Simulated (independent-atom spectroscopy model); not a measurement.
Line intensities are computed for a thin foil, without absorption or detector efficiency. Only a fixed set of main lines is modelled (Kα, Kβ; from Sc Lℓ, Lη, Lα, Lβ1-4,6,15, Lγ1-3; from Gd Mα and Mβ, which are rough), and Siegbahn partners within 80 eV are merged at their weighted mean. Lines under 0.5 % are left out. Conditions: 60 keV beam, spectrum up to 20 keV.

Question: Which composition gives this spectrum?

```csv
energy (keV),relative intensity
1.204,4.5
1.245,1.7
1.379,100.0
1.419,42.7
1.490,5.8
1.582,83.4
1.633,23.1
2.767,0.86
3.133,22.9
3.317,8.8
3.389,2.2
3.528,2.3
3.718,0.91
6.753,1.6
7.650,35.3
8.607,2.8
8.709,14.7
8.847,3.7
9.048,6.1
10.144,2.6
10.490,1.6
11.208,51.2
12.494,7.7
```

In this model the signal per atom, relative to the largest, is 0.599 for the peak at 1.379, 1.00 for the peak at 1.582, 0.550 for the peak at 3.133.

A. Lu₂CdSe₂
B. Lu₂Cd₃Se₅
C. Lu₂CdSe
D. Lu₂CdSe₄

Answer: D. Assignments: 1.204 Se Lℓ, 1.245 Se Lη, 1.379 Se Lα1,2, 1.419 Se Lβ1, 1.490 Se Lβ3,4, 1.582 Lu Mα1,2, 1.633 Lu Mβ, 2.767 Cd Lℓ, 3.133 Cd Lα1,2, 3.317 Cd Lβ1, 3.389 Cd Lβ3,4, 3.528 Cd Lβ2,15, 3.718 Cd Lγ1, 6.753 Lu Lℓ, 7.650 Lu Lα1,2, 8.607 Lu Lβ4, 8.709 Lu Lβ1, 8.847 Lu Lβ3, 9.048 Lu Lβ2,15, 10.144 Lu Lγ1, 10.490 Lu Lγ2,3, 11.208 Se Kα1,2, 12.494 Se Kβ1,3. Intensity over signal per atom gives Se 100.0/0.599 ≈ 170, Lu 83.4/1.00 ≈ 83, Cd 22.9/0.550 ≈ 42, in the ratio 4 : 2 : 1.
